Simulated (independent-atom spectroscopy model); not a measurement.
Calculated for a thin film: kinematic factor at the mean atomic weight, Rutherford cross section in the laboratory frame with L'Ecuyer screening, area = atoms × cross section. Energy loss, isotope splitting and nuclear resonances are left out, resolution is ideal, and atoms about as light as the ion give no peak. Conditions: 1 MeV ⁴He ions, scattering angle 160°.

Q: Which composition gives this spectrum?

| energy (keV) | relative intensity |
| --- | --- |
| 525 | 2.1 |
| 767 | 24.3 |
| 894 | 100.0 |

In this model the signal per atom, relative to the largest, is 0.0430 for the peak at 525, 0.243 for the peak at 767, 1.00 for the peak at 894.

A. La₂MgNi₉
B. La₄MgNi
C. LaMg₂Ni₉
D. La₂MgNi₂

A: D. Assignments: 525 Mg, 767 Ni, 894 La. Intensity over signal per atom gives Mg 2.1/0.0430 ≈ 50, Ni 24.3/0.243 ≈ 100, La 100.0/1.00 ≈ 100, in the ratio 1 : 2 : 2.
